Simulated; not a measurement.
Crystal: BW.

```
W B
1.0
     1.58091   -4.24112    0.00000
     1.58091    4.24112    0.00000
     0.00000    0.00000    3.09513
W B
2 2
Direct
  0.14461 0.85539 0.25000
  0.85539 0.14461 0.75000
  0.43898 0.56102 0.25000
  0.56102 0.43898 0.75000
```

The cell comes from a database or a generator and needn't be the stable form of this composition.

Base run:

| Item | Value |
| --- | --- |
| Program | unnamed code |
| Functional | r2SCAN |
| Potentials or basis | all-electron LAPW, scalar-relativistic |
| Cutoff | 251 eV (chosen from the basis error) |
| Basis error allowed | 0.002 eV/atom |
| k mesh | 9 × 9 × 9 |
| Occupations | fermi-dirac, width 0.05 eV |
| Spin | no spin polarisation |

Its results: pressure -1.1 GPa; largest force 0.026 eV/Å.

**Question.** The run is repeated on the same cell with these changes: functional from r2SCAN to PBEsol. What comes out?

**Answer.** Pressure -3.9 GPa; largest force 0.037 eV/Å.

Wall-clock times with 4 atoms in the input: r2SCAN band structure, 50 s; PBEsol band structure, 51 s. They ran on 2 threads of Arm Neoverse V1. The times give a sense of scale, and aren't a controlled comparison. The hosts were shared with other jobs. The program was a development build.
